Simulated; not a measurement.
# BaC$_{2}$: what changed settings do

All trials start from this input:

```yaml
crystal:
  lattice:
    - [2.6188173636, 1.5119749099, 2.4859528344]
    - [-2.6188173636, 1.5119749099, 2.4859528344]
    - [0.0, -3.0239498197, 2.4859528344]
  atoms:
    - { symbol: Ba, position: [0.0, 0.0, 0.0] }
    - { symbol: C, position: [0.584937, 0.584937, 0.584937] }
    - { symbol: C, position: [0.415063, 0.415063, 0.415063] }
basis:
  ecutwfc: 420
kpoints:
  mp_grid: { grid: [6, 6, 6] }
hamiltonian:
  xc: pbe
scf:
  occupations: { method: gaussian, width: 0.1 }
output:
  forces: true
  stress: true
  eigenvalues: true
```

Command:

```bash
dft run input.yaml --threads 1 --pin off --max-ram 1331MiB --backend cpu --events-out ev --progress --plain --runs-dir out
```

The run converges in 6 SCF iterations on 32 irreducible k-points: pressure -0.68 GPa, largest force 0.035 eV/Å, gap on the sampled k-points 1.48 eV.

These settings were drawn at random to show what each does; none of the numbers is a converged property of the crystal. Each trial's input is given as a difference from the reference's; energies are extrapolated to zero smearing where there is one, and pressure is positive in compression.

Trial 1:

```diff
 basis:
+  precision: f64
 scf:
-  occupations: { method: gaussian, width: 0.1 }
+  occupations: { method: tetrahedron }
```

The run converges in 6 SCF iterations on 32 irreducible k-points: the reference's energy to 0.01 meV per atom, pressure -0.67 GPa, largest force 0.035 eV/Å, gap on the sampled k-points 1.48 eV. It warns that the printed bands weren't solved further after the SCF; that forces and stress under tetrahedra may miss the energy's slope.

Trial 2:

```diff
 crystal:
   atoms:
-    - { symbol: Ba, position: [0.0, 0.0, 0.0] }
+    - { symbol: Ba, position: [0.0, 0.0, 0.0], spin: 5.0 }
 basis:
-  ecutwfc: 420
+  ecutwfc: 270
 hamiltonian:
-  xc: pbe
+  xc: lda
 scf:
-  occupations: { method: gaussian, width: 0.1 }
+  occupations: { method: fixed }
+  lower_state_search: "off"
 output:
+  populations: true
+magnetization:
+  spin_polarized: true
```

The program refuses the input:

```text
Error: inconsistent input (scf.occupations.method, magnetization): a σ = 0 step fill (method: fixed, or a smearing width below the step floor) with no hard lock on the total moment puts the same N_el/2 bands in each spin channel, which gives a total moment of zero, but the starting moments sum to +5.0000 μB …
```

Next try, with these keys changed back:

```diff
 scf:
-  occupations: { method: fixed }
+  occupations: { method: gaussian, width: 0.1 }
```

The run converges in 13 SCF iterations on 32 irreducible k-points: pressure -4.70 GPa, largest force 0.121 eV/Å, gap on the sampled k-points 1.27 eV, cell moment 0.00 μB. It warns that the cutoff lies under the recommended one, 420 eV for these potentials; that the starting moments were lost.

Trial 3 (one atom moved):

```diff
 crystal:
   atoms:
-    - { symbol: C, position: [0.415063, 0.415063, 0.415063] }
+    - { symbol: C, position: [0.4205745553, 0.4205745553, 0.4040398894] }
 hamiltonian:
-  xc: pbe
+  xc: pw92
```

The run converges in 6 SCF iterations on 68 irreducible k-points: pressure -5.54 GPa, largest force 0.517 eV/Å, gap on the sampled k-points 1.28 eV.

Trial 4:

```diff
-basis:
-  ecutwfc: 420
+basis: {}
 hamiltonian:
-  xc: pbe
+  xc: lda
 output:
+  dos: { projected: true }
```

The run converges in 6 SCF iterations on 32 irreducible k-points: pressure -5.48 GPa, largest force 0.435 eV/Å, gap on the sampled k-points 1.31 eV.

Trial 5:

```diff
-basis:
-  ecutwfc: 420
+basis: {}
 hamiltonian:
+  pseudopotentials: { kind: nc }
 scf:
+  mixing: { beta: 0.12, q_tf: 1.3 }
+  max_iter: 95
```

The run converges in 8 SCF iterations on 32 irreducible k-points: at 1116 eV, the cutoff that these potentials take when none is typed, pressure -0.72 GPa, largest force 0.077 eV/Å, gap on the sampled k-points 1.48 eV.

Trial 6:

```diff
 kpoints:
-  mp_grid: { grid: [6, 6, 6] }
+  mp_grid: { kspacing: 0.65 }
+  band_path: { path: [VBM, CBM], npoints: 5 }
 scf:
-  occupations: { method: gaussian, width: 0.1 }
+  occupations: { method: methfessel_paxton }
```

The run converges in 6 SCF iterations on 6 irreducible k-points: energy 4.05 meV per atom above the reference, pressure -0.58 GPa, largest force 0.115 eV/Å, gap on the sampled k-points 1.70 eV.

Trial 7:

```diff
 basis:
-  ecutwfc: 420
+  ecutwfc: "18 Ry"
 kpoints:
-  mp_grid: { grid: [6, 6, 6] }
+  mp_grid: { kspacing: 1.0 }
 hamiltonian:
+  functional: pbe
 scf:
+  max_iter: 65
```

The program refuses the input:

```text
Error: YAML parse error: error: line 16 column 3: unknown field `functional`, expected one of xc, dispersion, noncollinear_xc, pseudopotentials, hubbard, deformation_potential_offset, integrals
```

Next try, without the unknown key:

```diff
 hamiltonian:
-  functional: pbe
```

The run converges in 6 SCF iterations on 4 irreducible k-points: energy 492 meV per atom above the reference, pressure 1.49 GPa (unreliable at so low a cutoff), largest force 0.089 eV/Å (unreliable too), gap on the sampled k-points 1.30 eV. It warns that the cutoff lies under the recommended one, 420 eV for these potentials.

Trial 8:

```diff
 kpoints:
-  mp_grid: { grid: [6, 6, 6] }
+  mp_grid: { grid: [4, 7, 3] }
 scf:
-  occupations: { method: gaussian, width: 0.1 }
+  occupations: { method: gaussian, width: 0.18 }
```

The run converges in 6 SCF iterations on 43 irreducible k-points: energy 1.31 meV per atom above the reference, pressure -0.65 GPa, largest force 0.063 eV/Å, gap on the sampled k-points 1.58 eV. It warns that the mesh lowers the symmetry.

Trial 9:

```diff
 scf:
-  occupations: { method: gaussian, width: 0.1 }
+  occupations: { method: fermi_dirac, width: 0.71 }
```

The run converges in 8 SCF iterations on 32 irreducible k-points: energy 78.7 meV per atom above the reference (the smearing is far too wide for the extrapolation to zero width), pressure 0.20 GPa, largest force 0.550 eV/Å.

Trial 10:

```diff
 basis:
+  precision: f64
 scf:
-  occupations: { method: gaussian, width: 0.1 }
+  occupations: { method: fermi_dirac, width: "3000 K" }
+  mixing: { algorithm: anderson, beta: 0.36 }
+  initial_density: { chi_scale: 0, normalization: atom }
+  max_iter: 100
```

The run converges in 8 SCF iterations on 32 irreducible k-points: energy 1.83 meV per atom above the reference, pressure -0.68 GPa, largest force 0.020 eV/Å.

Trial 11:

```diff
 kpoints:
-  mp_grid: { grid: [6, 6, 6] }
+  mp_grid: { grid: [2, 1, 1] }
 scf:
-  occupations: { method: gaussian, width: 0.1 }
+  occupations: { method: fermi_dirac, width: "0.1 eV/atom" }
+  max_iter: 76
+dielectric:
+  field_mesh: kpoints
```

The program refuses the input:

```text
Error: YAML parse error: error: line 17 column 46: unknown unit factor `eV/atom`
```

Next try, with these keys changed back:

```diff
 scf:
-  occupations: { method: fermi_dirac, width: "0.1 eV/atom" }
+  occupations: { method: gaussian, width: 0.1 }
```

The program refuses the input:

```text
Error: dielectric: with output.stress: true / relax.cell: / md.ensemble: npt_langevin / elastic: — a dielectric run assembles no stress — the request is not carried onto its reference SCF, so the run would end without the tensor the deck asked for; drop the stress request and compute the stress in a separate scf run of the same crystal
```

Next try, with these keys changed back:

```diff
-dielectric:
-  field_mesh: kpoints
```

The run converges in 7 SCF iterations on 2 irreducible k-points: energy 1.01 eV per atom above the reference, pressure 17.29 GPa, largest force 3.639 eV/Å, gap on the sampled k-points 1.86 eV. It warns that the mesh lowers the symmetry.

Trial 12:

```diff
 basis:
-  ecutwfc: 420
+  ecutwfc: 500
 scf:
+  convergence: { dr2_threshold: "1e-7 eV" }
```

The run converges in 6 SCF iterations on 32 irreducible k-points: energy 1.76 meV per atom below the reference, pressure -0.68 GPa, largest force 0.040 eV/Å, gap on the sampled k-points 1.48 eV. It warns that the SCF threshold is loose for the stress.

Wall-clock times with 3 atoms in the input, where recorded: PBE single point (10 runs), 1 to 14 s each; LDA single point (3 runs), 4.7 to 10 s each. They ran on one thread (processor not recorded). This isn't a like-for-like benchmark. The program was a development build.
